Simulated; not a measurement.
# How far is PAW off for TaNi3?

```yaml
crystal:
  lattice:
    - [-1.81350, 1.81350, 3.72750]
    - [1.81350, -1.81350, 3.72750]
    - [1.81350, 1.81350, -3.72750]
  atoms:
    - { symbol: Ta, position: [0.00000, 0.00000, 0.00000] }
    - { symbol: Ni, position: [0.75000, 0.25000, 0.50000] }
    - { symbol: Ni, position: [0.25000, 0.75000, 0.50000] }
    - { symbol: Ni, position: [0.50000, 0.50000, 0.00000] }
```

Atoms are numbered in the order listed.

The cell is COD entry 1522612, as deposited and not checked against the literature; nothing was relaxed.

Spin–orbit coupling is left out, though it moves levels of the heavy atoms by tenths of an eV or more.

All numbers are computed: DFT, PBE, PAW with the program's default frozen-core files, scalar-relativistic; DFT, PBE, all-electron LAPW, scalar-relativistic.

For PAW: a Γ-centred 13×13×13 k mesh, Fermi–Dirac smearing of 0.05 eV, cutoff 420 eV, spin-polarised from start moments Ni2 1.5, Ni3 1.5, Ni4 1.5 μB (the moments died away, and the run ended non-magnetic). LAPW targets a basis error of 0.5 meV/atom. The runs share mesh, smearing and spin set-up. Plane-wave (PAW) pressures include the program's estimate of the Pulay term.

Stress and pressure are positive in compression.

Levels count from the Fermi level.

PAW results:

```csv
quantity,PAW
pressure (GPa),2.40
stress xx (GPa),2.27
stress zz (GPa),2.67
highest filled level at Γ (eV),-0.303
lowest empty level at Γ (eV),1.115
highest filled level at S (eV),-0.485
lowest empty level at S (eV),0.625
```

Q: What does LAPW (all electrons) give for the same quantities?

A: 
```json
{"quantity": "pressure (GPa)", "LAPW": "2.44"}
{"quantity": "stress xx (GPa)", "LAPW": "2.31"}
{"quantity": "stress zz (GPa)", "LAPW": "2.72"}
{"quantity": "highest filled level at Γ (eV)", "LAPW": "-0.306"}
{"quantity": "lowest empty level at Γ (eV)", "LAPW": "1.118"}
{"quantity": "highest filled level at S (eV)", "LAPW": "-0.486"}
{"quantity": "lowest empty level at S (eV)", "LAPW": "0.623"}
```

Cost: of two timed runs behind this (inputs of 4 atoms), the shorter took 2.2 min of wall time and the longer 14 min, on one thread of Arm Neoverse V2. Launch command: `dft run input.yaml --threads 1 --pin off --max-ram 6144MiB --backend cpu --events-out ev --progress --plain --runs-dir out`. The hosts were shared, so the times are rough. The program was a development build.
